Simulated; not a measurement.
# TiRu: strain and displacement

```xyz
2
Lattice="3.0670 0.0000 0.0000 0.0000 3.0670 0.0000 0.0000 0.0000 3.0670" Properties=species:S:1:pos:R:3 pbc="T T T"
Ti    1.5335    1.5335    1.5335
Ru    0.0000    0.0000    0.0000
```

Atoms are numbered in the order listed.

The cell comes from COD entry 1527977, which wasn't checked; take it as a given geometry.

Method: DFT, PBEsol, all-electron LAPW, scalar-relativistic.

The runs use a Γ-centred 12×12×12 k mesh, Fermi–Dirac smearing of 0.05 eV, basis error target 0.5 meV/atom, no spin polarisation.

The unchanged cell is at -4.62 GPa.

In a metal, stresses and small energies carry noise from the k mesh.

x, y and z are the Cartesian axes of the cell as listed; fractional coordinates follow a strain, and an engineering shear is twice the off-diagonal strain component.

With equal xy, yz and zx engineering shear strains of -2 %: energy change +5 meV/atom; stress change (xx, yy, zz, yz, xz, xy) 0.18, 0.18, 0.18, 1.78, 1.78, 1.78 GPa, compression positive.

Problem. With this change (equal xy, yz and zx engineering shear strains of -1 %), what becomes of the energy and stress?

Solution. Energy change +1 meV/atom; stress change (xx, yy, zz, yz, xz, xy) 0.04, 0.04, 0.04, 0.87, 0.87, 0.87 GPa, compression positive.

Problem. With this change (equal xy, yz and zx engineering shear strains of +1 %), what becomes of the energy and stress?

Solution. Energy change +1 meV/atom; stress change (xx, yy, zz, yz, xz, xy) 0.04, 0.04, 0.04, -0.83, -0.83, -0.83 GPa, compression positive.

Problem. With this change (equal xy, yz and zx engineering shear strains of +2 %), what becomes of the energy and stress?

Solution. Energy change +4 meV/atom; stress change (xx, yy, zz, yz, xz, xy) 0.17, 0.17, 0.17, -1.63, -1.63, -1.63 GPa, compression positive.

Time and hardware: 5 timed runs behind this (inputs of 2 atoms) took 32 to 70 s of wall time each (median 68 s), on one thread of Arm Neoverse V2. Launch command: `dft run input.yaml --threads 1 --pin off --max-ram 3072MiB --backend cpu --events-out ev --progress --plain --runs-dir out`. The hosts were shared with other jobs. The program was a development build.
